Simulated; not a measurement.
**How much does the functional matter for the cell of Hg2Ru2O7?**

The starting cell is an entry of the Crystallography Open Database, a measured cell (2007, 293 K):

```xyz
22
Lattice="0.0000 5.1005 5.1005 5.1005 0.0000 5.1005 5.1005 5.1005 0.0000" Properties=species:S:1:pos:R:3 pbc="T T T"
Hg    1.2751    1.2751    1.2751
Hg    1.2751    3.8254    3.8254
Hg    3.8254    3.8254    1.2751
Hg    3.8254    1.2751    3.8254
Ru    6.3757    6.3757    6.3757
Ru    6.3757    3.8254    3.8254
Ru    3.8254    3.8254    6.3757
Ru    3.8254    6.3757    3.8254
O     9.6094    7.6508    7.6508
O     5.1005    7.0592    5.1005
O     5.6922    7.6508    7.6508
O     5.1005    3.1419    5.1005
O     7.6508    9.6094    7.6508
O     5.1005    5.1005    7.0592
O     7.6508    5.6922    7.6508
O     5.1005    5.1005    3.1419
O     3.1419    5.1005    5.1005
O     7.6508    7.6508    9.6094
O     7.0592    5.1005    5.1005
O     7.6508    7.6508    5.6922
O     0.0000    0.0000    0.0000
O     2.5503    2.5503    2.5503
```

Atoms and cell were relaxed at zero pressure with plane-wave PAW DFT (one set of PAW datasets, made under PBE, for all functionals; 420 eV, r2SCAN 500 eV; 6×6×6 Γ-centred mesh, fermi-dirac occupations of width 0.100 eV; no spin polarisation, no spin-orbit coupling, no dispersion correction), keeping the symmetry (Fd-3m, No. 227).

Question: What cells and energies do LDA, PBEsol, PBE, r2SCAN give?

Answer: The relaxed conventional cells:

```
functional   a (Å)  volume (Å³/atom)  formation energy (eV/atom)
       LDA  10.066             11.59                      -1.024
    PBEsol  10.164             11.93                      -0.782
       PBE  10.305             12.44                      -0.696
    r2SCAN  10.196             12.05                      -0.805
 the entry  10.201             12.06                           –
```

LDA gives the smallest volume and PBE the largest, 7.3 % more, the usual order, since LDA overbinds and PBE's gradient terms loosen the lattice. Against the entry's volume: LDA -3.9 %, PBEsol -1.1 %, PBE +3.1 %, r2SCAN -0.1 %; r2SCAN comes nearest. The formation energies span 0.33 eV an atom, lowest under LDA.

Caveats: each relaxation keeps the start's symmetry, so a distorted cell may lie lower; computed cells are at 0 K with fixed nuclei, while the entry holds thermal expansion, often some tenths of a per cent in volume and more in soft crystals; no spin-orbit coupling, which moves formation energies of heavy elements; formation energies are at zero smearing against the elements' usual phases under the same functional, gases as free molecules, uncorrected; no spin was allowed, so a state with moments may lie lower.

Time and hardware: 5 timed runs behind this (inputs of 22 atoms) needed 23 to 66 s of wall time each (median 41 s), on 6 threads of Intel Xeon Platinum 8488C (Sapphire Rapids). Launch command: `dft run input.yaml --threads 6 --pin off --max-ram 14336MiB --backend cpu --events-out ev --progress --plain --runs-dir out`. The hosts were shared, so the times are rough. The program was a development build.
